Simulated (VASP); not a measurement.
A run of VASP 6.6.1:

The input INCAR:

```
PREC = Accurate
ENCUT = 450
EDIFF = 1E-6
ISMEAR = 0
SIGMA = 0.05
LREAL = F
LASPH = T
NELM = 150
ALGO = Normal
ISIF = 2
LWAVE = F
LCHARG = F
ISPIN = 2
MAGMOM = 3 3 -3 -3 0 0 0 0
LORBIT = 11
LMAXMIX = 4
LDAU = T
LDAUTYPE = 2
LDAUL = 2 -1
LDAUU = 4 0
LDAUJ = 0 0
LDAUPRINT = 1
GGA = PS
NBANDS = 44
```

Contents of KPOINTS:

```
regular mesh
0
Gamma
  10 10 6
```

The input POSCAR:

```
CoTe
1.0
    3.8859982900      0.0000000000      0.0000000000
   -1.9429991500      3.3653732400      5.3600004700
    0.0000000000      0.0000000000     10.7200009400
Co Te
4 4
Direct
    0.0000000000      0.0000000000      0.0000000000
    0.0000000000      0.0000000000      0.2500000000
    0.0000000000      0.0000000000      0.5000000000
    0.0000000000      0.0000000000      0.7500000000
    0.3333333333      0.6666666667      0.7916666667
    0.6666666667      0.3333333333      0.2083333334
    0.3333333333      0.6666666667      0.2916666666
    0.6666666667      0.3333333333      0.7083333334
```

Potentials or basis: VASP PAW PBE potentials, release 64 (Co, Te).

Launch:

```bash
$ cat potpaw_PBE.64/Co/POTCAR potpaw_PBE.64/Te/POTCAR > POTCAR
$ mpirun -np 1 vasp_std > vasp.out
```

Hardware: 1 thread of Intel(R) Xeon(R) Platinum 8488C (Sapphire Rapids), on a shared host.

**Question.** Estimate the wall time of this run.

**Answer.** Wall time 65 min on 1 thread of Intel(R) Xeon(R) Platinum 8488C (Sapphire Rapids), on a shared host, peak memory 1.2 GiB. Counts: scf iterations 27, k points 159.
